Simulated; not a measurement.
The system is BaC2.

```
Ba C
1.0
    -2.20352    2.20352    3.63449
     2.20352   -2.20352    3.63449
     2.20352    2.20352   -3.63449
Ba C
1 2
Direct
  0.00000 0.00000 0.00000
  0.41299 0.41299 0.00000
  0.58701 0.58701 0.00000
```

The cell comes from a database or a generator and needn't be the stable form of this composition.

Base run:

* Program: an electronic-structure code
* Functional: LDA
* Potentials or basis: built-in PAW
* Cutoff: 420 eV (not typed: the program's choice for these potentials)
* k mesh: 9 × 9 × 9
* Occupations: fermi-dirac, width 0.05 eV
* Spin: no spin polarisation

Its results: band gap on the k mesh 1.53 eV, indirect (least direct gap 2.25 eV); pressure -4.2 GPa; largest force 0.595 eV/Å.

Task: The run is repeated on the same cell with these changes: functional from LDA to PBEsol. What comes out?

Result: Band gap on the k mesh 1.58 eV, indirect (least direct gap 2.30 eV); pressure -2.3 GPa; largest force 0.063 eV/Å.

PBEsol binds less tightly than LDA, so the same cell stands under more pressure.

Caveats: spin-orbit coupling is left out, which moves the levels of the heavy elements; the PAW data sets come from PBE, with cores solved anew for the run's functional, which leaves a small shift of forces and pressure.

A k mesh can miss the band edges.

Wall-clock times with 3 atoms in the input: PBEsol band structure, 5.5 s on 2 threads of Arm Neoverse V2; LDA band structure, 13 s on one thread of Intel Xeon at 2.3 GHz. Launch command of the longer: `dft run input.yaml --threads 1 --pin off --max-ram 3584MiB --backend cpu --events-out ev --progress --plain --runs-dir out`. This isn't a like-for-like benchmark. The hosts were shared, and the program was a development build.
